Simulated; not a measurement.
**InSe: the effect of functional**

Crystal: InSe.

```
In Se
1.0
     2.03923    1.17735    8.60553
    -2.03923    1.17735    8.60553
     0.00000   -2.35469    8.60553
In Se
2 2
Direct
  0.88860 0.88860 0.88860
  0.00000 0.00000 0.00000
  0.17190 0.17190 0.17190
  0.38350 0.38350 0.38350
```

The cell isn't the ideal one: volume scaled by 1.06.

Alike in all runs:

```yaml
Program: an electronic-structure code
Task: single point
Potentials_or_basis: all-electron LAPW, scalar-relativistic
Cutoff: 239 eV (chosen from the basis error)
Basis_error_allowed: 0.002 eV/atom
k_mesh: 8 × 8 × 8
Occupations: fermi-dirac, width 0.05 eV
Spin: no spin polarisation
```

Q: One run gave: gap on the mesh 0.21 eV; pressure -2.4 GPa; largest force 0.34 eV/Å. Which functional did it use?
A. r2SCAN
B. PBEsol
C. LDA

A: B.

```tsv
functional	gap on the mesh (eV)	pressure (GPa)	largest force (eV/Å)
LDA	0.09	-3.9	0.47
PBEsol	0.21	-2.4	0.34
r2SCAN	0.70	-1.8	0.40
```

Caveats: spin-orbit coupling is left out, which moves the levels of the heavy elements.

A k mesh can miss the band edges.

Wall times with 4 atoms in the input: PBEsol single point, 63 s; r2SCAN single point, 65 s; LDA single point, 92 s. They ran on 2 threads of Intel Xeon Platinum 8375C (Ice Lake). The times give a sense of scale, and aren't a controlled comparison. The hosts were shared with other jobs. The program was a development build.
